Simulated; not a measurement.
**Pt: relaxing cell and atoms**

The task, for Pt: one run (relaxing cell and atoms).

Computed with an electronic-structure code (DFT LDA, scalar-relativistic, plane waves, PAW, unless a step's input says otherwise).

**Experimental background.**

A printed reference work, textbook reports, for a bulk crystal of Pt at 300 K: lattice constant a 3.9239 Å.

The results are compared with them further down.

## (1) The starting structure

Symmetry: Fm-3m, No. 225, cubic system. Conventional cell: a = 3.922 Å, b = 3.922 Å, c = 3.922 Å, α = 90.00°, β = 90.00°, γ = 90.00°. Pt (site symmetry m-3m) has 12 Pt at 2.77 Å as nearest neighbours.

Coordinates:

```
CELL_PARAMETERS angstrom
0.00000 1.96090 1.96090
1.96090 0.00000 1.96090
1.96090 1.96090 0.00000
ATOMIC_POSITIONS crystal
Pt 0.00000 0.00000 0.00000
```

The structure rests on an entry of the Crystallography Open Database; cell or positions may have been set otherwise for this series.

## (2) Relaxing cell and atoms: Pt, no spin

input.yaml reads:

```yaml
crystal:
  lattice:
    - [0.0, 1.9609, 1.9609]
    - [1.9609, 0.0, 1.9609]
    - [1.9609, 1.9609, 0.0]
  atoms:
    - { symbol: Pt, position: [0.0, 0.0, 0.0] }
scf:
  occupations: { method: methfessel_paxton, width: 0.1 }
output:
  forces: true
  stress: true
  eigenvalues: true
  write_density: true
  write_potential: true
  elf: true
  volumetric_format: npy
kpoints:
  mp_grid: { grid: [20, 20, 20] }
hamiltonian:
  xc: lda
relax:
  f_tol: 0.01
  adjacent_minimum: "off"
  cell: { stress_tol: 0.05 }
```

Command:

```console
$ dft run input.yaml --threads 1 --pin off --max-ram 3072MiB --backend cpu --events-out ev --progress --plain --runs-dir out
```

What it wrote:

```text
Warning: RAYON_NUM_THREADS=1 ignored (pool sized by the plan → 1); use --threads N
Engine: dft, x86_64-unknown-linux-gnu
Pseudopotentials: kind: paw
Pseudopotential: Pt, paw, valence charge 18, recommended cutoff 420 eV (normal), Pt.paw
Functional definition: SPW92
  exchange = slater_x
  correlation = pw_c
Crystal: 1 atoms, lattice volume = 15.080 Å³
Basis set: ecut = 420 eV, 283 PW (Γ)
Bands: 13, of which v1, the nominal top of the filled ones, is band 9 counted from 1 (8 counted from 0)
Symmetry: 48 space group operations
Space group: Fm-3m (ITA 225), of the structure as read, at distance tolerance 2.5e-5 Å
k-points: 256 of 8000
Non-local potential: Pt, projectors of the file, l = 0: 3, l = 1: 2, l = 2: 2, l = 3: 1
PAW form: soft (Blöchl's): semilocal exchange-correlation on the pseudo side does not see the compensation charge
PAW frozen core: Pt, regenerated for the run's functional, and the local potential with it (the file was generated under x = pbe(κ = 0.804, μ = 0.2195149727645171), c = pbe(β = 0.06672455060314922))
PAW one-centre angular grid: Pt, 590 points (default); XC on 64 Gauss nodes
Initial density: superposition of atomic densities (neutral atoms: chi_scale 0, normalization atom), corrected by the library's trained network
Initial wavefunctions: pseudopotential atomic-orbital guess
Functional: x = slater, c = lda
SCF iter   1: F=—  HF=-12244.983659 eV  |F-HF|=—  |Δ(HF+E_count)|=         —  Δρ=6.73e-3  dr2=2.84e-3  ethr=1.77e-3  ⟨swp⟩=5.0  Hψ=18662  notcnv=0
preconditioner: auto → none  [metal: Δε(μ)=0.008 eV  Ē_g=14.179 eV  σ=0.100 eV  W_gap=0.07  n_scr=8 (ndim 8)  ℏωp=30.2 eV  f_vac=0.000  D(μ)=1.65/eV (n_scr^D=14)  sad-step TF]
SCF iter   2: F=—  HF=-12244.982737 eV  |F-HF|=—  |Δ(HF+E_count)|=   9.22e-4  S|Δr|=    0.00e0  Δρ=3.38e-3  dr2=5.84e-4  ethr=1.58e-5  ⟨swp⟩=1.4  Hψ=5659  notcnv=0
SCF iter   3: F=—  HF=-12244.982610 eV  |F-HF|=—  |Δ(HF+E_count)|=   1.27e-4  S|Δr|=    0.00e0  Δρ=2.61e-4  dr2=1.74e-6  ethr=3.25e-6  ⟨swp⟩=2.4  Hψ=4388  notcnv=0
SCF iter   4: F=—  HF=-12244.982613 eV  |F-HF|=—  |Δ(HF+E_count)|=   2.34e-6  S|Δr|=    0.00e0  Δρ=3.23e-5  dr2=3.03e-8  ethr=5.56e-10  ⟨swp⟩=8.4  Hψ=22713  notcnv=0
SCF iter   5: F=-12244.982613 eV  HF=-12244.982613 eV  |F-HF|=1.22e-9  |Δ(HF+E_count)|=   1.12e-7  S|Δr|=    0.00e0  Δρ=4.15e-6  dr2=1.75e-9  ethr=1.68e-10  ⟨swp⟩=4.7  Hψ=16669  notcnv=0
SCF 1 converged in 5 iterations: F = -12244.982613 eV  dr2 = 1.75e-9
relax step   1: F+E_penalty+E_count = -12244.98261262 eV  Δ(F+E_penalty+E_count) = +0.000e0 eV  max|allowed force component| = 0.000e0 eV/Å  Δτ_max = 0.0000 Å  P = -6.340 GPa  Ω = 15.080 Å³  (5 SCF iters, dr2 threshold 1.00e-7 eV, accepted)
Crystal: 1 atoms, lattice volume = 14.161 Å³
Initial density: handed on by an earlier stage of this run
Initial wavefunctions: those handed on with the density
iter 1 solved again at ethr=7.62e-6 eV; its pass at ethr=3.10e-3 eV (dr2=1.37e-3 eV) is discarded
SCF iter   1: F=—  HF=-12244.964770 eV  |F-HF|=—  |Δ(HF+E_count)|=         —  Δρ=4.49e-3  dr2=1.35e-3  ethr=7.62e-6  ⟨swp⟩=1.0  Hψ=23013  notcnv=0
preconditioner: auto → none  [metal: Δε(μ)=0.007 eV  Ē_g=14.930 eV  σ=0.100 eV  W_gap=0.06  n_scr=8 (ndim 8)  ℏωp=31.2 eV  f_vac=0.000  D(μ)=1.49/eV (n_scr^D=14)]
SCF iter   2: F=—  HF=-12244.964516 eV  |F-HF|=—  |Δ(HF+E_count)|=   2.54e-4  S|Δr|=    0.00e0  Δρ=2.11e-3  dr2=1.91e-4  ethr=7.52e-6  ⟨swp⟩=2.4  Hψ=4460  notcnv=0
SCF iter   3: F=—  HF=-12244.964509 eV  |F-HF|=—  |Δ(HF+E_count)|=   6.88e-6  S|Δr|=    0.00e0  Δρ=5.51e-4  dr2=2.37e-5  ethr=1.06e-6  ⟨swp⟩=2.4  Hψ=5783  notcnv=0
SCF iter   4: F=—  HF=-12244.964504 eV  |F-HF|=—  |Δ(HF+E_count)|=   5.20e-6  S|Δr|=    0.00e0  Δρ=5.37e-5  dr2=1.13e-7  ethr=1.32e-7  ⟨swp⟩=2.1  Hψ=4426  notcnv=0
SCF iter   5: F=-12244.964504 eV  HF=-12244.964504 eV  |F-HF|=5.78e-10  |Δ(HF+E_count)|=   6.31e-8  S|Δr|=    0.00e0  Δρ=4.21e-6  dr2=6.94e-10  ethr=5.56e-10  ⟨swp⟩=7.2  Hψ=17992  notcnv=0
SCF 2 converged in 5 iterations: F = -12244.964504 eV  dr2 = 6.94e-10
relax step   2: F+E_penalty+E_count = -12244.96450357 eV  Δ(F+E_penalty+E_count) = +1.811e-2 eV  max|allowed force component| = 0.000e0 eV/Å  Δτ_max = 0.0000 Å  P = +14.084 GPa  Ω = 14.161 Å³  energy of the carried Pulay correction = +2.767e-4 eV  (5 SCF iters, dr2 threshold 1.00e-7 eV, rejected (line search))
Crystal: 1 atoms, lattice volume = 14.782 Å³
iter 1 solved again at ethr=2.67e-6 eV; its pass at ethr=3.10e-3 eV (dr2=4.80e-4 eV) is discarded
SCF iter   1: F=—  HF=-12244.989363 eV  |F-HF|=—  |Δ(HF+E_count)|=         —  Δρ=3.04e-3  dr2=6.34e-4  ethr=2.67e-6  ⟨swp⟩=2.0  Hψ=24554  notcnv=0
preconditioner: auto → none  [metal: Δε(μ)=0.008 eV  Ē_g=14.428 eV  σ=0.100 eV  W_gap=0.07  n_scr=8 (ndim 8)  ℏωp=30.5 eV  f_vac=0.000  D(μ)=1.60/eV (n_scr^D=14)]
SCF iter   2: F=—  HF=-12244.989254 eV  |F-HF|=—  |Δ(HF+E_count)|=   1.09e-4  S|Δr|=    0.00e0  Δρ=1.46e-3  dr2=9.91e-5  ethr=2.67e-6  ⟨swp⟩=2.3  Hψ=4363  notcnv=0
SCF iter   3: F=—  HF=-12244.989251 eV  |F-HF|=—  |Δ(HF+E_count)|=   2.91e-6  S|Δr|=    0.00e0  Δρ=3.84e-4  dr2=1.56e-5  ethr=5.50e-7  ⟨swp⟩=2.4  Hψ=5621  notcnv=0
SCF iter   4: F=—  HF=-12244.989246 eV  |F-HF|=—  |Δ(HF+E_count)|=   4.23e-6  S|Δr|=    0.00e0  Δρ=4.02e-5  dr2=5.38e-8  ethr=8.65e-8  ⟨swp⟩=2.1  Hψ=4506  notcnv=0
SCF iter   5: F=—  HF=-12244.989246 eV  |F-HF|=—  |Δ(HF+E_count)|=   6.08e-8  S|Δr|=    0.00e0  Δρ=2.14e-6  dr2=5.99e-10  ethr=2.99e-10  ⟨swp⟩=2.1  Hψ=4422  notcnv=0
SCF iter   6: F=-12244.989246 eV  HF=-12244.989246 eV  |F-HF|=1.46e-11  |Δ(HF+E_count)|=  1.38e-10  S|Δr|=    0.00e0  Δρ=2.83e-7  dr2=9.38e-12  ethr=1.00e-12  ⟨swp⟩=4.1  Hψ=15417  notcnv=0
SCF 3 converged in 6 iterations: F = -12244.989246 eV  dr2 = 9.38e-12
relax step   3: F+E_penalty+E_count = -12244.98924648 eV  Δ(F+E_penalty+E_count) = -6.634e-3 eV  max|allowed force component| = 0.000e0 eV/Å  Δτ_max = 0.0000 Å  P = -0.580 GPa  Ω = 14.782 Å³  energy of the carried Pulay correction = +8.778e-5 eV  (6 SCF iters, accepted)
Crystal: 1 atoms, lattice volume = 14.753 Å³
iter 1 solved again at ethr=7.51e-9 eV; its pass at ethr=3.10e-3 eV (dr2=1.35e-6 eV) is discarded
SCF iter   1: F=—  HF=-12244.989306 eV  |F-HF|=—  |Δ(HF+E_count)|=         —  Δρ=1.42e-4  dr2=1.55e-6  ethr=7.51e-9  ⟨swp⟩=2.0  Hψ=21242  notcnv=0
preconditioner: auto → none  [metal: Δε(μ)=0.008 eV  Ē_g=14.444 eV  σ=0.100 eV  W_gap=0.07  n_scr=8 (ndim 8)  ℏωp=30.6 eV  f_vac=0.000  D(μ)=1.59/eV (n_scr^D=14)]
SCF iter   2: F=—  HF=-12244.989306 eV  |F-HF|=—  |Δ(HF+E_count)|=   3.20e-7  S|Δr|=    0.00e0  Δρ=6.82e-5  dr2=2.17e-7  ethr=7.51e-9  ⟨swp⟩=2.1  Hψ=4426  notcnv=0
SCF iter   3: F=-12244.989306 eV  HF=-12244.989306 eV  |F-HF|=7.05e-9  |Δ(HF+E_count)|=   1.78e-8  S|Δr|=    0.00e0  Δρ=2.11e-5  dr2=2.89e-8  ethr=5.56e-10  ⟨swp⟩=7.1  Hψ=17044  notcnv=0
SCF 4 converged in 3 iterations: F = -12244.989306 eV  dr2 = 2.89e-8
relax step   4: F+E_penalty+E_count = -12244.98930587 eV  Δ(F+E_penalty+E_count) = -5.939e-5 eV  max|allowed force component| = 0.000e0 eV/Å  Δτ_max = 0.0000 Å  P = +0.029 GPa  Ω = 14.753 Å³  energy of the carried Pulay correction = +9.652e-5 eV  (3 SCF iters, dr2 threshold 1.00e-7 eV, accepted)
Initial wavefunctions: pseudopotential atomic-orbital guess (no wavefunctions were taken with the density)
iter 1 solved again at ethr=3.31e-8 eV; its pass at ethr=3.10e-3 eV (dr2=5.96e-6 eV) is discarded
SCF iter   1: F=—  HF=-12244.989201 eV  |F-HF|=—  |Δ(HF+E_count)|=         —  Δρ=5.05e-5  dr2=8.05e-8  ethr=3.31e-8  ⟨swp⟩=2.8  Hψ=26677  notcnv=0
SCF iter   2: F=—  HF=-12244.989202 eV  |F-HF|=—  |Δ(HF+E_count)|=   1.10e-6  S|Δr|=    0.00e0  Δρ=2.28e-5  dr2=1.48e-8  ethr=4.47e-10  ⟨swp⟩=1.3  Hψ=3645  notcnv=0
SCF iter   3: F=—  HF=-12244.989202 eV  |F-HF|=—  |Δ(HF+E_count)|=   2.19e-9  S|Δr|=    0.00e0  Δρ=1.92e-6  dr2=3.50e-10  ethr=8.22e-11  ⟨swp⟩=2.9  Hψ=5518  notcnv=0
SCF iter   4: F=—  HF=-12244.989202 eV  |F-HF|=—  |Δ(HF+E_count)|=  1.11e-10  S|Δr|=    0.00e0  Δρ=6.84e-7  dr2=1.05e-11  ethr=1.94e-12  ⟨swp⟩=2.2  Hψ=4789  notcnv=0
SCF iter   5: F=-12244.989202 eV  HF=-12244.989202 eV  |F-HF|=7.28e-12  |Δ(HF+E_count)|=  1.27e-11  S|Δr|=    0.00e0  Δρ=6.89e-8  dr2=1.25e-13  ethr=1.00e-12  ⟨swp⟩=4.1  Hψ=11350  notcnv=0
SCF 5 converged in 5 iterations: F = -12244.989202 eV  dr2 = 1.25e-13
relax step   5: F+E_penalty+E_count = -12244.98920201 eV  Δ(F+E_penalty+E_count) = +1.039e-4 eV  max|allowed force component| = 0.000e0 eV/Å  Δτ_max = 0.0000 Å  P = +0.033 GPa  Ω = 14.753 Å³  stress off target by 3.33e-2 GPa  SCF on the basis re-selected at this cell (its energy is not comparable with the rows above)  (5 SCF iters)
basis re-selected at this cell: Δ(F+E_penalty+E_count) = +1.039e-4 eV, ΔP = +0.004 GPa vs the last step (what re-selecting the basis moved, of the pressure what is left beyond the Pulay correction that the steps carried, after the strain that the cell walked since its last selection, with what the two solves' SCF thresholds leave and, on support functions, any second-order correction that the steps lacked; it is no measure of the basis error at this ecutwfc). This SCF's stress stands 3.33e-2 GPa from its target on what of the cell is left free (relax.cell.stress_tol is 5.00e-2 GPa) and its largest allowed force component is 0.00e0 eV/Å (relax.f_tol is 1.00e-2 eV/Å): within both
SCF converged after 5 iterations
Stability not checked: this state was not tested for a lower state beside it, because cold or Methfessel-Paxton smearing, or corrected tetrahedra, fill the levels in a way that the test cannot read (fill_not_monotonic; see scf.lower_state_search)
Free energy (F): -12244.989202 eV
Harris-Foulkes:  -12244.989202 eV  (|F-HF|=7.28e-12)
Internal energy: -12244.989495 eV  (E = F + TS)
E sigma→0 (E₀):  -12244.989275 eV
Entropy (-TS):   0.000293 eV (0.293 meV/atom)
Fermi energy:    23.736971 eV
--- Per-component energies (eV) ---
  E_band       = -124.906383
  E_kinetic    = 639.338901
  E_local      = -1439.018739  (includes V_loc(G=0)·N_el)
  E_nonlocal   = 206.860543
  E_hartree    = 533.104818
  E_xc         = -260.909233
  E_vxc        = -303.418183  (∫ρ·V_xc dr)
  E_paw        = -9177.674543  (= ΣΔE_a)
  E_vpaw       = -294.878691  (= ΣTr[D̂ρ^β])
  E_aug_tail   = 0.000161  (compensation charges beyond the density's cutoff)
  E_ewald      = -2747.155273
  E_core_change = 0.463869  (= ΣΔE_core)
  E_smearing   = 0.000293  (= −TS)
  E_closure    = 0.000000  (closes the sum)
  Σ components = -12244.989202   (vs F -12244.989202, Δ=0.00e0)
--- Forces (eV/Å), atoms counted from 1 ---
  atom   1  Pt    -0.00000000     0.00000000     0.00000000
  max |Σ_I F_I| component: 1.15e-31 eV/Å
--- Stress (GPa, compression-positive) ---
        0.033324      -0.000000      -0.000000
       -0.000000       0.033324      -0.000000
       -0.000000      -0.000000       0.033324
  P = ⅓ Tr σ = 0.0333 GPa (0.333 kbar)
--- Band table (eV; the first three rows and the last of 256) ---
  k-point 0: bands = ["-74.9848", "-28.8560", "-28.8560", "-28.8560", "13.1821", "19.7689", "19.7689", "19.7689", "22.0423", "22.0423", "38.3053", "43.3140", "43.3140"]
  k-point 1: bands = ["-74.9839", "-28.8690", "-28.8579", "-28.8579", "13.2859", "19.7213", "19.8111", "19.8111", "22.0178", "22.0178", "38.4689", "42.7674", "43.4735"]
  k-point 2: bands = ["-74.9813", "-28.9065", "-28.8632", "-28.8632", "13.5896", "19.5953", "19.9252", "19.9252", "21.9608", "21.9608", "38.9251", "41.5692", "43.9405"]
  k-point 255: bands = ["-74.9356", "-29.1986", "-29.1986", "-29.0542", "17.8408", "18.9807", "18.9807", "21.6347", "24.2514", "30.8979", "32.0918", "32.0918", "35.9908"]
--- Relaxed structure (4 steps of the walk, 3 accepted, 1 SCFs on fresh bases) ---
  F+E_penalty+E_count = -12244.98920201 eV   max|allowed force component| = 0.000e0 eV/Å   (the final SCF, on the basis selected at the relaxed cell)
  cell:  # Å, volume = 14.7526 Å³
    - [2.292917414803015e-34, 1.9466141999186977, 1.9466141999186977]
    - [1.9466141999186977, -1.7833802115134568e-34, 1.9466141999186977]
    - [1.9466141999186977, 1.9466141999186977, 5.095372032895591e-34]
  atoms:
    - { symbol: Pt, position: [0.0, 0.0, 0.0] }
```

Run time: 7.6 s. Hardware: 1 thread of Intel Xeon 6975P-C (Granite Rapids), shared host; peak memory 0.37 GiB.

The steps of the relaxation:

| step | E - E(step 1) (eV/cell) | largest force component (eV/Å) | pressure (GPa) | volume (Å³) |
| --- | --- | --- | --- | --- |
| 1 | 0.0000 | 0.0000 | -6.34 | 15.08 |
| 2 | 0.0181 | 0.0000 | 14.08 | 14.16 |
| 3 | -0.0066 | 0.0000 | -0.58 | 14.78 |
| 4 | -0.0067 | 0.0000 | 0.03 | 14.75 |
| 5 | -0.0066 | 0.0000 | 0.03 | 14.75 |

Step 1 is the start. Step 5 repeats the geometry before it on a plane-wave basis chosen anew for that cell, so its energy need not be comparable with the rows above. Step 2 was tried and not accepted.

Lengths and angles in the start's conventional setting:

|  | before | after | change |
| --- | --- | --- | --- |
| a (Å) | 3.922 | 3.893 | -0.7 % |
| b (Å) | 3.922 | 3.893 | -0.7 % |
| c (Å) | 3.922 | 3.893 | -0.7 % |
| volume (Å³/atom) | 15.08 | 14.75 | -2.2 % |
| shortest distance (Å) | 2.773 | 2.753 | -0.7 % |
| space group (0.01 Å) | Fm-3m | Fm-3m | same |

Forces and stress were held to the start's 48 operations: a distortion of lower symmetry was not tested.

Axes a, b and c in the maps are those of this run's conventional cell (a, b, c = 3.893, 3.893, 3.893 Å).

Density in a lattice plane of the grid's cell (edges 3.89 and 3.89 Å, at 0.000 of the third edge), which holds Pt.

Ten even steps from ' ' (0.14 e/Å³) to '@' (12.01 e/Å³):
```
@@%%##++--..                          ..--++##%%
##**++--::..                          ..::--++**
====--::..                              ..::--==
......                                      ....
                                                
                    ..........                  
                ..::--======--::..              
              ..::--++**##**++--::..            
              ..--++##%%@@%%##++--..            
              ..--**%%@@@@@@%%**--..            
              ..--++##%%@@%%##++--..            
              ..::--++**##**++--::..            
                ..::--======--::..              
                    ..........                  
                                                
......                                      ....
====--::..                              ..::--==
##**++--::..                          ..::--++**
@@%%##++--..                          ..--++##%%
@@@@%%**--..                          ..--**%%@@
```
Columns run along the first of these edges and rows up along the second, over one cell in 24 and 20 even steps from the bottom left corner. Atoms in the plane (fractional): Pt at (0.00, 0.00), Pt at (0.50, 0.50).

ELF in the same plane.

Ten even steps from ' ' (0.12) to '@' (0.68):
```
@@@@@@@@%%**==::....          ....::==**%%@@@@@@
@@@@@@%%**++--::....          ....::--++**%%@@@@
@@@@%%**++--::::::..............::::::--++**%%@@
##**++==--::::::::::::::::::::::::::::::--==++**
====----::::::::::----======----::::::::::----==
::::::::::::::::--==++**##**++==--::::::::::::::
........::::::--++**%%@@@@@@%%**++--::::::......
      ....::--++**%%@@@@@@@@@@%%**++--::....    
      ....::==**%%@@@@@@@@@@@@@@%%**==::....    
      ....::==**%%@@@@@@@@@@@@@@%%**==::....    
      ....::==**%%@@@@@@@@@@@@@@%%**==::....    
      ....::--++**%%@@@@@@@@@@%%**++--::....    
........::::::--++**%%@@@@@@%%**++--::::::......
::::::::::::::::--==++**##**++==--::::::::::::::
====----::::::::::----======----::::::::::----==
##**++==--::::::::::::::::::::::::::::::--==++**
@@@@%%**++--::::::..............::::::--++**%%@@
@@@@@@%%**++--::....          ....::--++**%%@@@@
@@@@@@@@%%**==::....          ....::==**%%@@@@@@
@@@@@@@@%%**==::....          ....::==**%%@@@@@@
```
Columns run along the first of these edges and rows up along the second, over one cell in 24 and 20 even steps from the bottom left corner. Atoms in the plane (fractional): Pt at (0.00, 0.00), Pt at (0.50, 0.50).

Both are smooth fields of the valence electrons: close to the nuclei they are not physical.

## (3) Summary of results

```
step  volume (Å³/atom)  pressure (GPa)  energy (eV)  gap on the mesh (eV)   time
   2             14.75             0.0   -12244.989                  0.00  7.6 s
```

| quantity | value |
| --- | --- |
| relaxed cell, step 2 (conventional) | a = 3.893 Å, b = 3.893 Å, c = 3.893 Å, α = 90.00°, β = 90.00°, γ = 90.00° |

In words: A measured lattice constant a of Pt is 3.9239 Å (300 K; a printed reference work, textbook); the calculated 3.893 Å misses it by -0.8 %. That is the cell relaxed with LDA, without thermal expansion or zero-point motion. The runs treat Pt without spin-orbit coupling.
